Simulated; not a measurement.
Epitaxial strain in IrOs: moduli and critical thickness

Theory: DFT r2SCAN, scalar-relativistic, plane waves, PAW. (500 eV cutoff, 18×18×10 k-mesh, Gaussian smearing of 0.10 eV, no spin polarisation)

The relaxed crystal:

```
CELL_PARAMETERS angstrom
2.73470 0.00000 0.00000
-1.36735 2.36832 0.00000
0.00000 0.00000 4.35570
ATOMIC_POSITIONS crystal
Os 0.33333 0.66667 0.00000
Ir 0.66667 0.33333 0.50000
```

The a-b plane is strained alike in both directions, as on a substrate, while c and the atoms relax within the symmetry that the strain leaves. Stress is positive in compression; energies are free energies at the smearing used, per atom. In a metal the modulus and the response of c depend on the k mesh and the smearing, and in simple metals such as Al they can be off by tens of per cent.

Spin–orbit coupling is left out, which can shift energies with elements as heavy as these.

| strain (%) | c (Å) | σ in plane (GPa) | ΔE (meV/atom) |
| --- | --- | --- | --- |
| -3.0 | 4.4425 | 28.45 | 70.31 |
| -2.0 | 4.4129 | 17.82 | 30.18 |
| -1.0 | 4.3833 | 8.46 | 7.32 |
| +0.0 | 4.3557 | 0.00 | 0.00 |
| +1.0 | 4.3296 | -7.61 | 6.88 |
| +2.0 | 4.3028 | -14.14 | 26.31 |
| +3.0 | 4.2749 | -19.65 | 56.47 |

**Question.** Get the biaxial modulus twice, from the stresses and from the energies of the innermost pair.

**Answer.** From stress: M = −Δσ/Δε = (8.46 − (-7.61)) / 0.020 = 804 GPa. Two in-plane directions each store σε/2, so the energy density is Mε²: M = (mean ΔE)/(V ε²) = 7.10 meV / (14.105 Å³ × 0.010²) × 0.16022 GPa Å³/meV = 806 GPa. The two agree.

**Question.** How well does Mε², with M from the stresses, predict the outermost points?

**Answer.** 63.7 meV predicted against 70.3 computed at -3.0 %; 63.7 meV predicted against 56.5 computed at +3.0 %. Compression costs more than stretching, the usual sign of bonds that stiffen as they shorten.

**Question.** How does c respond, and up to what thickness can a film with 1 % or 2 % misfit stay coherent on a thick substrate?

**Answer.** c answers with ε_c = −0.62 ε. In an isotropic solid that ratio is 2ν/(1 − ν), so ν = r/(2 + r) = 0.24. A film of thickness h stores Mε²h per area, 80.4 mJ/m² per nm at 1 %. The Matthews–Blakeslee balance for pure edge misfit dislocations, h = b/(8πf(1 + ν)) × (ln(h/b) + 1), with b taken as the in-plane vector a = 2.73 Å, solved by iteration, gives 3.0 nm at f = 1 % and 1.0 nm at 2 %. This is an isotropic estimate in which the moduli cancel; the real Burgers vector, glide system, anisotropy and slow kinetics can shift it by a factor of a few, mostly upward.

Wall times with 2 atoms in the input, where recorded: r2SCAN single point, 23 s; r2SCAN cell relaxation (6 runs), 45 to 93 s each. They ran on one thread (processor not recorded). Each time covers all that its run computed. The program was a development build.
